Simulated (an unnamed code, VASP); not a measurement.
# Two plane-wave programs on AlN

```xyz
4
Lattice="3.2757 0.0000 0.0000 -1.6378 2.8368 0.0000 0.0000 0.0000 4.1006" Properties=species:S:1:pos:R:3 pbc="T T T"
Al    0.0000    1.8912    3.0755
Al    1.6378    0.9456    1.0252
N     0.0000    1.8912    1.0252
N     1.6378    0.9456    3.0755
```

Measurements of this composition are mostly on another form, of space group No. 186.

Alike in both runs: functional LDA; k mesh 9 × 9 × 6; occupations gaussian, width 0.02 eV; no spin polarisation.

The unnamed code relaxed the structure, and its values are those at the end. VASP's run is a single point on that final structure, the one shown.

|  | VASP | unnamed code |
| --- | --- | --- |
| version | VASP 6.6.1 | unnamed code |
| potentials or method | VASP PAW LDA potentials, release 64 (Al, N) | scalar-relativistic, plane waves, PAW |
| plane-wave cutoff (eV) | 520 | 420 |
| valence electrons in the cell | 16 | 16 |

The unnamed code gave:

| Item | Value |
| --- | --- |
| gap on the k mesh at the Fermi level (eV) | 3.62 |
| least direct gap on the mesh (eV) | 3.62 |
| pressure (GPa) | 0.0 |

Question: What did VASP give for the same quantities?

Answer: gap on the k mesh at the Fermi level (eV): 3.63; least direct gap on the mesh (eV): 3.63; pressure (GPa): 0.7.

The unnamed code warned: «pseudo_functional_mismatch».

Caveats: an odd mesh through Γ misses points on the zone boundary, where band edges often lie. LDA gaps usually lie below the measured ones, often by a third to a half.

Cost of the runs:

- unnamed code: 20 s of wall time on 2 threads of an AMD EPYC (Zen 3), started by `dft run input.yaml --threads 2 --pin off --max-ram 5120MiB --backend cpu --events-out ev --progress --plain --runs-dir out`.

Each time is that of a single run on a shared host, so it is rough. The unnamed code's time covers its whole relaxation, of 6 steps. The unnamed code was a development build. These times show the scale of the cost.
